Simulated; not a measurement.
# A run on LiGaSi2O6

```yaml
crystal:
  lattice:
    - [4.8005, -4.4195, 0.0]
    - [4.8005, 4.4195, 0.0]
    - [-1.8037821278, 0.0, 4.7735708893]
  atoms:
    - { symbol: Li, position: [0.7560918729, 0.2439081271, 0.25] }
    - { symbol: Li, position: [0.2439081271, 0.7560918729, 0.75] }
    - { symbol: Ga, position: [0.1076557222, 0.8923442778, 0.25] }
    - { symbol: Ga, position: [0.8923442778, 0.1076557222, 0.75] }
    - { symbol: Si, position: [0.2103252846, 0.392267229, 0.2543746341] }
    - { symbol: Si, position: [0.607732771, 0.7896747154, 0.2456253659] }
    - { symbol: Si, position: [0.7896747154, 0.607732771, 0.7456253659] }
    - { symbol: Si, position: [0.392267229, 0.2103252846, 0.7543746341] }
    - { symbol: O, position: [0.0348375913, 0.1993849748, 0.141587503] }
    - { symbol: O, position: [0.8006150252, 0.9651624087, 0.358412497] }
    - { symbol: O, position: [0.9651624087, 0.8006150252, 0.858412497] }
    - { symbol: O, position: [0.1993849748, 0.0348375913, 0.641587503] }
    - { symbol: O, position: [0.115025232, 0.6268851056, 0.3528856779] }
    - { symbol: O, position: [0.3731148944, 0.884974768, 0.1471143221] }
    - { symbol: O, position: [0.884974768, 0.3731148944, 0.6471143221] }
    - { symbol: O, position: [0.6268851056, 0.115025232, 0.8528856779] }
    - { symbol: O, position: [0.3315796403, 0.3888635837, 0.012765521] }
    - { symbol: O, position: [0.6111364163, 0.6684203597, 0.487234479] }
    - { symbol: O, position: [0.6684203597, 0.6111364163, 0.987234479] }
    - { symbol: O, position: [0.3888635837, 0.3315796403, 0.512765521] }
kpoints:
  mp_grid: { grid: [4, 4, 5] }
scf:
  occupations: { method: fermi_dirac, width: 0.02 }
  max_iter: 50
hamiltonian:
  xc: pbe
  pseudopotentials: { kind: paw }
  hubbard: { sites: [{ species: O, l: f, u_eff: 4.0 }] }
output:
  forces: true
  stress: true
  populations: true
  efg:
    quadrupole_moments_barn: { Li: -0.0401, Ga: 0.107, O: -0.02558 }
    contact_densities: true
```

```sh
dft run input.yaml --threads 1 --pin off --max-ram 3072MiB --backend cpu --events-out ev --progress --plain --runs-dir out
```

Task: Does this calculation finish, and if not, why?

Result: The program refused the input. The input holds a U on a shell that isn't there. The program says:

```
Error: inconsistent input (hamiltonian.hubbard.sites[].l, hamiltonian.hubbard.sites[].shell): the file of O doesn't list 4f, and it can't be added: PBE doesn't bind the shell 4f of the free atom, whose level lies at +1.15 eV. Type an atom or ion with it (hamiltonian.pseudopotentials.projection_atoms), take another file or name another shell
```

Against a sound input the change was `hamiltonian.hubbard`: not typed → {sites: [{species: O, l: f, u_eff: 4.0}]}; `scf.max_iter`: not typed → 50.

With the sound settings the run converges and gives V_zz (10²¹ V/m²) Li -0.24 (η 0.25), Ga -5.30 (η 0.46), Si -2.22 (η 0.32), O9 -6.40 (η 0.69), O13 7.96 (η 0.30), O17 8.18 (η 0.34); a site carries the number of its first atom in the input. These hold for the positions as typed, which a relaxation reached. At this cell the PBE pressure is 6 GPa (principal stresses up to 11 GPa in size), so with PBE the cell would grow if it were relaxed. With these PAW files V_zz is typically within 2 to 3 % of all-electron values, but misses above 10 % occur on Li. The database positions were far from equilibrium, so the relaxed structure may not be the compound's real one.
